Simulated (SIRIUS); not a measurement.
Runs of SIRIUS 7.10.0 on InP. It takes space group P6_3mc (No. 186, hexagonal). Conventional cell: a = 4.168 Å, b = 4.168 Å, c = 6.840 Å, α = 90.00°, β = 90.00°, γ = 120.00°. In (site symmetry 3m) is surrounded by 4 P at 2.55 to 2.56 Å. Around P (site symmetry 3m) lie 4 In at 2.55 to 2.56 Å. Measurements of this composition are mostly on another form, of space group No. 216.

| level | potentials or basis | cell | cutoff (eV) | smearing | libxc names | gap on the mesh (eV) | pressure (GPa) |
| --- | --- | --- | --- | --- | --- | --- | --- |
| PBE | PseudoDojo 0.4.1 PBE standard (scalar relativistic) | as given | 960 | fermi-dirac 0.05 eV | ["XC_GGA_X_PBE", "XC_GGA_C_PBE"] | 0.65 | 1.8 |
| RPBE | PseudoDojo 0.5 PBE stringent (scalar relativistic) | as given | 1127 | gaussian 0.05 eV | ["XC_GGA_X_RPBE", "XC_GGA_C_PBE"] | (b) | 3.3 |
| PBEint | PseudoDojo 0.4 PBEsol stringent (scalar relativistic) | as given | 1127 | cold 0.2 eV | ["XC_GGA_X_PBEINT", "XC_GGA_C_PBEINT"] | 0.63 | (a) |
| PBE | PseudoDojo 0.4.1 PBE standard (scalar relativistic) | atoms moved at random, drawn with an rms of 0.05 Å | 960 | fermi-dirac 0.05 eV | ["XC_GGA_X_PBE", "XC_GGA_C_PBE"] | 0.55 | 2.0 |

Alike in all rows: task single point; no spin polarisation; k mesh 7 × 7 × 4.

Problem. Fill in the values left out.

Solution. (a) -0.2; (b) 0.77.

Caveats: spin-orbit coupling is left out, which moves the levels of the heavy elements; an odd mesh through Γ misses points on the zone boundary, where band edges often lie; the potentials were made for another functional, which shifts forces and pressure (some runs).

A k mesh can miss the band edges, and the runs leave out spin-orbit coupling on In.

The runs don't all hold the same shells in valence.

Wall-clock times with 4 atoms in the input: RPBE single point, 4.6 min; PBEint single point, 4.7 min; PBE single point (2 runs), 3.4 to 14 min each. They ran on one thread of Arm Neoverse V1. This isn't a like-for-like benchmark. The hosts were shared, so the times are rough.
